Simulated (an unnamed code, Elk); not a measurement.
# HgPd: Fourier components of the all-electron density

```
Hg Pd
1.0
     3.06139    0.00000    0.00000
     0.00000    3.06139    0.00000
     0.00000    0.00000    3.77477
Hg Pd
1 1
Direct
  0.00000 0.00000 0.00000
  0.50000 0.50000 0.50000
```

Atoms are numbered in the order listed.

Structure from Materials Project entry mp-2685 (possibly hypothetical), not relaxed further.

Spin polarisation is left out, and whether a magnetic state lies lower isn't shown here.

No spin–orbit coupling, which matters for the heavy atoms here.

Theory: DFT, PBE, all-electron APW+lo, Dirac cores, scalar-relativistic bands (Elk 11.2.3 with local patches).

Sampling and basis: a Γ-centred 9×9×8 k mesh, Fermi–Dirac smearing of 0.0272 eV, R·Kmax = 8 on the mean sphere radius, lmax = 10, no spin polarisation; the unnamed code's LAPW agrees with Elk's plain run of this crystal in finding no gap (where the two part, Elk's levels and gaps are left out).

|F| is in electrons for the cell listed above (2 atoms), for atoms at rest (no thermal factor, no anomalous dispersion); h k l refer to that cell's reciprocal vectors, one member of each set of equal d and |F|.

| h k l | count | d (Å) | sin θ/λ (1/Å) | F modulus (e) |
| --- | --- | --- | --- | --- |
| 0 0 1 | 2 | 3.7748 | 0.132 | 32.33 |
| 1 0 0 | 4 | 3.0614 | 0.163 | 31.74 |
| 0 1 -1 | 8 | 2.3777 | 0.210 | 103.44 |
| 1 1 0 | 4 | 2.1647 | 0.231 | 100.57 |
| 0 0 2 | 2 | 1.8874 | 0.265 | ? |
| 1 -1 -1 | 8 | 1.8779 | 0.266 | ? |
| 0 1 -2 | 8 | 1.6066 | 0.311 | 28.41 |
| 2 0 0 | 4 | 1.5307 | 0.327 | 88.41 |
| 1 1 2 | 8 | 1.4226 | 0.351 | 85.57 |
| 2 0 -1 | 8 | 1.4185 | 0.352 | ? |
| 2 1 0 | 8 | 1.3691 | 0.365 | 27.09 |
| 2 -1 1 | 16 | 1.2871 | 0.388 | 81.58 |

Task: Fill in the row 1 -1 -1.

Result: |F| = 29.46 e.

Task: Fill in the row 0 0 2.

Result: |F| = 96.00 e.

Task: Fill in the row 2 0 -1.

Result: |F| = 27.41 e.

Task: What is F(000)?

Result: The number of electrons in the cell, 126.

Wall-clock with 2 atoms in the input: unnamed code, 1.8 min, on one thread (processor not recorded). The unnamed code was a development build.
